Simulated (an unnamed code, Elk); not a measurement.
**LiPd (P-6m2): two all-electron programs compared**

```xyz
2
Lattice="2.7673 0.0000 0.0000 -1.3837 2.3966 0.0000 0.0000 0.0000 4.1306" Properties=species:S:1:pos:R:3 pbc="T T T"
Li    0.0000    0.0000    0.0000
Pd    0.0000    1.5977    2.0653
```

Cell and positions are as listed in the database, not relaxed. Both programs use PBEsol, scalar-relativistic bands, a 12×12×8 mesh for the density and a 20×20×12 mesh for the levels. Elk 11.2.3 with local patches: APW+lo, RKmax 7.5, extra and conduction local orbitals on the fine mesh. The unnamed code: LAPW with a basis error target of 1 meV/atom.

Q: How do the interband spectra along x compare, as means of ε₂ over windows of 3 eV (independent particles; Gaussian lines of σ = 0.15 eV in the unnamed code, Lorentzian lines of half width 0.19 eV in Elk)?

A: 

| window (eV) | Elk | unnamed code | unnamed code/Elk |
| --- | --- | --- | --- |
| 3 to 6 | 4.36 | 4.46 | 1.02 |
| 6 to 9 | 1.60 | 1.52 | 0.95 |
| 9 to 12 | 1.59 | 1.61 | 1.01 |
| 12 to 15 | 1.31 | 1.31 | 1.00 |
| 15 to 18 | 1.45 | 1.46 | 1.01 |

Lorentzian tails move some weight between windows, most of all next to a gap or a strong peak.

Q: And the Drude plasma energy along x?

A: Elk's sum at the mesh points (smearing 0.19 eV) gives 7.36 eV, the unnamed code's at the mesh points (smearing 0.027 eV) 7.37 eV, and a sum over the unnamed code's slopes with each state quadratic over its cell 7.11 eV. Sums at mesh points hang on mesh and smearing, so their spread is mostly sampling and not basis.

Known limits: these sums move with the mesh, by several per cent and more for small sheets.

Wall times with 2 atoms in the input: PBEsol band structure in the unnamed code, 2.3 min, on one thread of Arm Neoverse V2. The hosts were shared with other jobs. The unnamed code was a development build.
